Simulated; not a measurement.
# MgZn2 (P-6m2): settings compared

The runs below take MgZn2 through single point, with PBEsol, r2SCAN+rVV10, PBE.

Program: an electronic-structure code. These are calculated values, not measurements. Logs are shortened: lines on timing, memory, paths and dates and some standing lists are left out, and cuts for length are marked.

## Step 1: The crystal as given

Symmetry: P-6m2, No. 187, hexagonal system. Conventional cell: a = 2.948 Å, b = 2.948 Å, c = 13.851 Å, α = 90.00°, β = 90.00°, γ = 120.00°. Around Zn (site symmetry 3m) lie 9 Zn at 2.75 to 2.95 Å and 3 Mg at 2.93 Å. Zn (site symmetry -6m2) is surrounded by 6 Mg at 2.92 Å and 6 Zn at 2.95 Å. Around Zn (site symmetry -6m2) lie 12 Zn at 2.75 to 2.95 Å. Around Mg (site symmetry 3m) lie 6 Zn at 2.92 to 2.93 Å and 6 Mg at 2.95 Å.

The cell comes from a database or a generator and needn't be the stable form of this composition.

## Step 2: Single point, PBEsol

input.yaml reads:

```yaml
crystal:
  lattice:
    - [2.9478741982, 0.0, 0.0]
    - [-1.4739370991, 2.5529339428, 0.0]
    - [0.0, 0.0, 13.851021]
  atoms:
    - { symbol: Zn, position: [0.6666666667, 0.3333333333, 0.156321] }
    - { symbol: Zn, position: [0.6666666667, 0.3333333333, 0.5] }
    - { symbol: Zn, position: [0.6666666667, 0.3333333333, 0.843679] }
    - { symbol: Zn, position: [0.0, 0.0, 0.0] }
    - { symbol: Mg, position: [0.0, 0.0, 0.32881] }
    - { symbol: Mg, position: [0.0, 0.0, 0.67119] }
hamiltonian:
  xc: pbesol
  pseudopotentials: { kind: paw }
kpoints:
  mp_grid: { grid: [10, 10, 2] }
scf:
  occupations: { method: gaussian, width: 0.1 }
output:
  forces: true
  stress: true
  eigenvalues: true
```

Potentials or basis: built-in PAW.

Launch:

```sh
$ dft run input.yaml --threads 2 --pin off --max-ram 5632MiB --backend cpu --events-out ev --progress --plain --runs-dir out
```

The program printed:

```text
Warning: RAYON_NUM_THREADS=2 ignored (pool sized by the plan → 2); use --threads N
Engine: dft, aarch64-unknown-linux-gnu
Pseudopotentials: kind: paw
Pseudopotential: Zn, paw, valence charge 12, recommended cutoff 420 eV (normal), Zn.paw
Pseudopotential: Mg, paw, valence charge 10, recommended cutoff 420 eV (normal), Mg.paw
Functional definition: PBEsol
  exchange = pbesol_x
  correlation = pbesol_c
Crystal: 6 atoms, lattice volume = 104.239 Å³
Basis set: ecut = 420 eV, 2027 PW (Γ), exchange–correlation on 40×40×192 points (8 copies of the dense FFT grid, shifted against one another)
Bands: 41, of which v1, the nominal top of the filled ones, is band 34 counted from 1 (33 counted from 0)
Symmetry: 12 space group operations
Space group: P-6m2 (ITA 187), of the structure as read, at distance tolerance 4.7e-5 Å
k-points: 28 of 200 (time reversal used)
Non-local potential: Zn, projectors of the file, l = 0: 2, l = 1: 2, l = 2: 3, l = 3: 1
Non-local potential: Mg, projectors of the file, l = 0: 3, l = 1: 2, l = 2: 1
PAW form: soft (Blöchl's): semilocal exchange-correlation on the pseudo side does not see the compensation charge
PAW frozen core: Zn, regenerated for the run's functional, and the local potential with it (the file was generated under x = pbe(κ = 0.804, μ = 0.2195149727645171), c = pbe(β = 0.06672455060314922))
PAW frozen core: Mg, regenerated for the run's functional, and the local potential with it (the file was generated under x = pbe(κ = 0.804, μ = 0.2195149727645171), c = pbe(β = 0.06672455060314922))
PAW one-centre angular grid: Zn, 590 points (default); XC on 64 Gauss nodes
PAW one-centre angular grid: Mg, 110 points (default); XC on 64 Gauss nodes
Initial density: superposition of atomic densities (neutral atoms: chi_scale 0, normalization atom), corrected by the library's trained network
Initial wavefunctions: pseudopotential atomic-orbital guess
Functional: x = pbesol(κ = 0.804, μ = 0.12345679012345678), c = pbesol(β = 0.046)
SCF iter   1: F=—  HF=-16947.420739 eV  |F-HF|=—  |Δ(HF+E_count)|=         —  Δρ=4.53e-3  dr2=1.60e-1  ethr=1.77e-3  ⟨swp⟩=9.1  Hψ=5617  notcnv=0  defer=8
preconditioner: auto → Resta (q_TF=auto, 2.541 Å⁻¹)  ε∞=7.9  [insulator: Δε(μ)=0.109 eV  Ē_g=9.977 eV  σ=0.100 eV  W_gap=0.50  n_scr=28 (ndim 8)  ℏωp=26.2 eV  f_vac=0.000  D(μ)=1.64/eV (n_scr^D=6)  ε∞_Penn≈7.9]
SCF iter   2: F=—  HF=-16947.407878 eV  |F-HF|=—  |Δ(HF+E_count)|=   1.29e-2  Δρ=1.73e-3  dr2=1.52e-2  ethr=2.35e-4  ⟨swp⟩=1.5  Hψ=1392  notcnv=0  defer=22
preconditioner: auto → Kerker (q_TF=auto, 2.541 Å⁻¹)  [metal: Δε(μ)=0.099 eV  Ē_g=10.048 eV  σ=0.100 eV  W_gap=0.46  n_scr=28 (ndim 8)  ℏωp=26.2 eV  f_vac=0.000  D(μ)=2.00/eV (n_scr^D=8)]
SCF iter   3: F=—  HF=-16947.405926 eV  |F-HF|=—  |Δ(HF+E_count)|=   1.95e-3  Δρ=1.29e-3  dr2=3.49e-3  ethr=2.24e-5  ⟨swp⟩=2.0  Hψ=1677  notcnv=0  defer=22
SCF iter   4: F=—  HF=-16947.405291 eV  |F-HF|=—  |Δ(HF+E_count)|=   6.34e-4  Δρ=6.86e-4  dr2=1.99e-3  ethr=5.14e-6  ⟨swp⟩=2.1  Hψ=1783  notcnv=0  defer=22
SCF iter   5: F=—  HF=-16947.404896 eV  |F-HF|=—  |Δ(HF+E_count)|=   3.96e-4  Δρ=2.48e-4  dr2=1.51e-4  ethr=2.93e-6  ⟨swp⟩=2.4  Hψ=1717  notcnv=0  defer=22
SCF iter   6: F=—  HF=-16947.404863 eV  |F-HF|=—  |Δ(HF+E_count)|=   3.31e-5  Δρ=1.24e-4  dr2=1.52e-5  ethr=2.21e-7  ⟨swp⟩=2.0  Hψ=1759  notcnv=0  defer=22
SCF iter   7: F=—  HF=-16947.404868 eV  |F-HF|=—  |Δ(HF+E_count)|=   5.03e-6  Δρ=4.53e-5  dr2=1.72e-6  ethr=2.23e-8  ⟨swp⟩=2.0  Hψ=1807  notcnv=0  defer=25
SCF iter   8: F=—  HF=-16947.404867 eV  |F-HF|=—  |Δ(HF+E_count)|=   2.71e-7  Δρ=1.21e-5  dr2=1.59e-7  ethr=2.54e-9  ⟨swp⟩=2.1  Hψ=1801  notcnv=0  defer=25
SCF iter   9: F=-16947.404867 eV  HF=-16947.404867 eV  |F-HF|=2.52e-8  |Δ(HF+E_count)|=   2.60e-9  Δρ=4.48e-6  dr2=2.38e-8  ethr=1.47e-10  ⟨swp⟩=9.6  Hψ=5408  notcnv=0
SCF 1 converged in 9 iterations: F = -16947.404867 eV  dr2 = 2.38e-8
SCF converged after 9 iterations
Free energy (F): -16947.404867 eV
Harris-Foulkes:  -16947.404867 eV  (|F-HF|=2.52e-8)
Internal energy: -16947.394915 eV  (E = F + TS)
E sigma→0 (E₀):  -16947.399891 eV
Entropy (-TS):   -0.009953 eV (-1.659 meV/atom)
Fermi energy:    8.822289 eV
--- Per-component energies (eV) ---
  E_band       = -549.890195
  E_kinetic    = 674.009459
  E_local      = -9787.474350  (includes V_loc(G=0)·N_el)
  E_nonlocal   = 2640.707043
  E_hartree    = 3912.887178
  E_xc         = -600.585469
  E_vxc        = -284.780243  (∫ρ·V_xc dr)
  E_paw        = -7714.149949  (= ΣΔE_a)
  E_vpaw       = -1618.137193  (= ΣTr[D̂ρ^β])
  E_aug_tail   = -0.001469  (compensation charges beyond the density's cutoff)
  E_ewald      = -6076.094503
  E_core_change = 3.307144  (= ΣΔE_core)
  E_smearing   = -0.009953  (= −TS)
  E_closure    = -0.000000  (closes the sum)
  Σ components = -16947.404867   (vs F -16947.404867, Δ=0.00e0)
--- Forces (eV/Å), atoms counted from 1 ---
  atom   1  Zn     0.00000000     0.00000000    -0.10573487
  atom   2  Zn     0.00000000     0.00000000     0.00000000
  atom   3  Zn     0.00000000     0.00000000     0.10573487
  atom   4  Zn    -0.00000000    -0.00000000    -0.00000000
  atom   5  Mg    -0.00000000    -0.00000000    -0.06152970
  atom   6  Mg    -0.00000000    -0.00000000     0.06152970
  max |Σ_I F_I| component: 5.55e-17 eV/Å
--- Stress (GPa, compression-positive) ---
       -2.143689       0.000000       0.000000
        0.000000      -2.143689      -0.000000
        0.000000      -0.000000      -4.133402
  P = ⅓ Tr σ = -2.8069 GPa (-28.069 kbar)
--- Band table (eV; the first three rows and the last of 28) ---
  k-point 0: bands = ["-66.7572", "-66.7572", "-33.6896", "-33.6895", "-33.6747", "-33.6747", "-33.6747", "-33.6747", "-0.6382", "0.4131", "0.5437", "0.8115", "1.2626", "1.2925", "1.2925", "1.3335", "1.3401", "1.3401", "1.4437", "1.4767", "1.4767", "1.5379", "1.5379", "1.5918", "1.5918", "1.7620", "1.7620", "1.7694", "1.7694", "1.8577", "1.8577", "3.1790", "3.3476", "6.6768", "7.8252", "12.3393", "13.1578", "19.4080", "19.6010", "21.0288", "21.0288"]
  k-point 1: bands = ["-66.7572", "-66.7572", "-33.6896", "-33.6895", "-33.6747", "-33.6747", "-33.6747", "-33.6747", "-0.6180", "0.1798", "0.7964", "0.8000", "1.2330", "1.2925", "1.2925", "1.3401", "1.3401", "1.3984", "1.4767", "1.4767", "1.5379", "1.5379", "1.5918", "1.5918", "1.6962", "1.7619", "1.7619", "1.7694", "1.7694", "1.8577", "1.8577", "2.1708", "4.9972", "5.0184", "9.6338", "10.0978", "15.4956", "16.5308", "21.1879", "21.1879", "21.2517"]
  k-point 2: bands = ["-66.7566", "-66.7566", "-33.6888", "-33.6887", "-33.6805", "-33.6805", "-33.6761", "-33.6761", "-0.4075", "0.6386", "0.7341", "0.8764", "1.2514", "1.2646", "1.3156", "1.3302", "1.3548", "1.4049", "1.4160", "1.4942", "1.5150", "1.5207", "1.5773", "1.5939", "1.5944", "1.7036", "1.7364", "1.7546", "1.7648", "1.8032", "1.8655", "3.4227", "3.6364", "6.9657", "8.0132", "12.5734", "13.3474", "18.3993", "19.0673", "19.0977", "19.6822"]
  k-point 27: bands = ["-66.7504", "-66.7504", "-33.7219", "-33.7219", "-33.7105", "-33.7105", "-33.6805", "-33.6804", "0.9673", "1.0301", "1.1178", "1.1249", "1.2607", "1.3962", "1.4250", "1.4394", "1.4521", "1.4880", "1.4978", "1.5244", "1.5657", "1.6083", "1.6267", "1.6711", "1.7670", "1.7836", "1.8177", "1.8776", "6.2489", "6.6636", "7.7883", "8.0987", "8.4252", "8.6895", "8.9190", "9.3401", "9.8740", "10.4181", "10.5339", "10.8704", "11.5246"]
```

It took 5.3 s on 2 threads of Arm Neoverse V2, shared host; peak memory 0.37 GiB.

What came out:

- Free energy: -16947.4049 eV
- Pressure: -2.8 GPa
- Largest force: 0.106 eV/Å
- Band gap on the k mesh: none (metal or under the smearing width)

Forces in eV/Å, atoms in the order of the input:
```
Zn   0.000  0.000 -0.106
Zn   0.000  0.000  0.000
Zn   0.000  0.000  0.106
Zn   0.000  0.000  0.000
Mg   0.000  0.000 -0.062
Mg   0.000  0.000  0.062
```

Stress tensor (GPa, compression positive):
```
-2.14  0.00  0.00
 0.00 -2.14  0.00
 0.00  0.00 -4.13
```

Caveat: the PAW data sets come from PBE, with cores solved anew for the run's functional, which leaves a small shift of forces and pressure.

## Step 3: Single point, r2SCAN+rVV10

Changes to input.yaml since step 2:

```diff
@@ -13,4 +13,5 @@
 hamiltonian:
-  xc: pbesol
+  xc: r2scan
   pseudopotentials: { kind: paw }
+  dispersion: rvv10
 kpoints:
@@ -18,3 +19,3 @@
 scf:
-  occupations: { method: gaussian, width: 0.1 }
+  occupations: { method: fermi_dirac, width: 0.1 }
 output:
@@ -23 +24,5 @@
   eigenvalues: true
+  write_density: true
+  write_potential: true
+  elf: true
+  volumetric_format: npy
```

Potentials or basis: built-in PAW.

Launch:

```sh
$ dft run input.yaml --threads 2 --pin off --max-ram 5632MiB --backend cpu --events-out ev --progress --plain --runs-dir out
```

It took 21 s on 2 threads of Arm Neoverse V2, shared host; peak memory 0.69 GiB.

It converged, with:

```
Free energy            : -17149.8586 eV
Pressure               : -3.3 GPa
Largest force          : 0.125 eV/Å
Band gap on the k mesh : none (metal or under the smearing width)
```

Forces on the atoms (eV/Å):
```
Zn   0.000  0.000 -0.125
Zn   0.000  0.000  0.000
Zn   0.000  0.000  0.125
Zn   0.000  0.000  0.000
Mg   0.000  0.000 -0.075
Mg   0.000  0.000  0.075
```

Stress tensor (GPa, compression positive):
```
-2.38  0.00  0.00
 0.00 -2.38  0.00
 0.00  0.00 -5.02
```

Levels at points of the mesh, in eV from the Fermi level:
```tsv
k point	band 31	band 32	band 33	band 34	band 35	band 36	band 37	band 38
(0.00, 0.00, 0.00)	-7.28	-5.97	-5.77	-2.36	-0.91	3.76	4.63	11.23
(0.00, 0.00, -0.50)	-7.28	-7.03	-4.08	-4.00	0.91	1.40	7.07	8.21
(0.00, -0.50, 0.00)	-2.57	-2.35	-2.32	-2.23	-0.32	0.14	0.88	1.22
(0.00, -0.50, -0.50)	-2.83	-2.66	-1.96	-1.71	-1.20	0.25	1.35	2.01
```

Caveat: pairwise dispersion overbinds metals, which lowers pressure and volume; the PAW data sets come from PBE, with cores solved anew for the run's functional, which leaves a small shift of forces and pressure.

## Step 4: Single point, PBE

Changes to input.yaml since step 3:

```diff
@@ -13,5 +13,4 @@
 hamiltonian:
-  xc: r2scan
+  xc: pbe
   pseudopotentials: { kind: paw }
-  dispersion: rvv10
 kpoints:
@@ -19,3 +18,3 @@
 scf:
-  occupations: { method: fermi_dirac, width: 0.1 }
+  occupations: { method: gaussian, width: 0.05 }
 output:
@@ -24,5 +23 @@
   eigenvalues: true
-  write_density: true
-  write_potential: true
-  elf: true
-  volumetric_format: npy
```

Potentials or basis: built-in PAW.

Launch:

```sh
$ dft run input.yaml --threads 2 --pin off --max-ram 5632MiB --backend cpu --events-out ev --progress --plain --runs-dir out
```

The program printed:

```text
Warning: RAYON_NUM_THREADS=2 ignored (pool sized by the plan → 2); use --threads N
Engine: dft, aarch64-unknown-linux-gnu
[... 66 lines left out ...]
        0.000000       0.812485      -0.000000
        0.000000      -0.000000      -1.034224
  P = ⅓ Tr σ = 0.1969 GPa (1.969 kbar)
--- Band table (eV; the first three rows and the last of 28) ---
  k-point 0: bands = ["-66.9975", "-66.9975", "-33.7417", "-33.7417", "-33.7251", "-33.7251", "-33.7251", "-33.7251", "-0.4970", "0.5632", "0.6805", "0.9246", "1.3948", "1.3948", "1.3948", "1.4469", "1.4469", "1.4481", "1.5539", "1.5858", "1.5858", "1.6714", "1.6714", "1.6993", "1.6993", "1.8773", "1.8773", "1.8955", "1.8955", "1.9623", "1.9623", "3.3152", "3.4764", "6.8172", "7.9584", "12.4793", "13.2944", "19.5449", "19.7400", "21.1705"]
  k-point 1: bands = ["-66.9975", "-66.9975", "-33.7417", "-33.7417", "-33.7251", "-33.7251", "-33.7251", "-33.7251", "-0.4768", "0.3240", "0.9122", "0.9363", "1.3619", "1.3949", "1.3949", "1.4469", "1.4469", "1.5067", "1.5858", "1.5858", "1.6714", "1.6714", "1.6993", "1.6993", "1.8272", "1.8773", "1.8773", "1.8956", "1.8956", "1.9623", "1.9623", "2.2940", "5.1357", "5.1516", "9.7718", "10.2342", "15.6344", "16.6692", "21.3254", "21.3254"]
  k-point 2: bands = ["-66.9969", "-66.9969", "-33.7410", "-33.7409", "-33.7308", "-33.7308", "-33.7265", "-33.7265", "-0.2664", "0.7873", "0.8690", "0.9891", "1.3600", "1.3736", "1.4325", "1.4430", "1.4610", "1.5178", "1.5255", "1.6029", "1.6240", "1.6544", "1.7025", "1.7044", "1.7107", "1.8325", "1.8464", "1.8725", "1.8882", "1.9126", "1.9701", "3.5583", "3.7646", "7.1056", "8.1467", "12.7136", "13.4842", "18.5393", "19.1999", "19.2452"]
  k-point 27: bands = ["-66.9908", "-66.9908", "-33.7715", "-33.7715", "-33.7603", "-33.7603", "-33.7328", "-33.7328", "1.0753", "1.1401", "1.2243", "1.2315", "1.3690", "1.5076", "1.5502", "1.5588", "1.5634", "1.5981", "1.6322", "1.6590", "1.6757", "1.7324", "1.7427", "1.8046", "1.8727", "1.8910", "1.9233", "1.9802", "6.3856", "6.8050", "7.9361", "8.2267", "8.5617", "8.8310", "9.0584", "9.4821", "10.0245", "10.5460", "10.6841", "11.0105"]
```

Wall time 5.3 s (2 threads of Arm Neoverse V2, shared host); peak memory 0.37 GiB.

What came out:

```
Free energy            : -17123.6084 eV
Pressure               : 0.2 GPa
Largest force          : 0.057 eV/Å
Band gap on the k mesh : none (metal or under the smearing width)
```

Forces in eV/Å, atoms in the order of the input:
```
Zn   0.000  0.000  0.003
Zn   0.000  0.000  0.000
Zn   0.000  0.000 -0.003
Zn   0.000  0.000  0.000
Mg   0.000  0.000 -0.057
Mg   0.000  0.000  0.057
```

Levels at points of the mesh, in eV from the Fermi level:
```tsv
k point	band 30	band 31	band 32	band 33	band 34	band 35	band 36	band 37	band 38	band 39
(0.00, 0.00, 0.00)	-6.98	-6.98	-5.63	-5.47	-2.13	-0.99	3.53	4.35	10.60	10.79
(0.00, 0.00, -0.50)	-6.98	-6.98	-6.65	-3.81	-3.80	0.82	1.29	6.69	7.72	12.38
(0.00, -0.50, 0.00)	-3.02	-2.41	-2.18	-2.18	-2.07	-0.31	0.11	0.78	1.08	3.16
(0.00, -0.50, -0.50)	-2.98	-2.63	-2.51	-1.78	-1.56	-1.18	0.14	1.31	1.87	2.50
```

## Step 5: The runs side by side

| level | cutoff (eV) | smearing | gap on the mesh (eV) | pressure (GPa) | largest force (eV/Å) |
| --- | --- | --- | --- | --- | --- |
| PBEsol | 420 | gaussian 0.1 eV | none | -2.8 | 0.11 |
| r2SCAN+rVV10 | 500 | fermi-dirac 0.1 eV | none | -3.3 | 0.12 |
| PBE | 420 | gaussian 0.05 eV | none | 0.2 | 0.06 |

Alike in all rows: task single point; potentials or basis built-in PAW; no spin polarisation; cell as given; k mesh 10 × 10 × 2.

Every run on the cell as given and a fine mesh finds a metal. The pressure there spans -3.3 GPa (r2SCAN+rVV10) to 0.2 GPa (PBE); a positive pressure means that this level wants a larger cell, a negative one a smaller.

Caveats: the PAW data sets come from PBE, with cores solved anew for the run's functional, which leaves a small shift of forces and pressure (some runs); pairwise dispersion overbinds metals, which lowers pressure and volume (some runs).

Absolute energies hang on the potentials; compare differences alone.
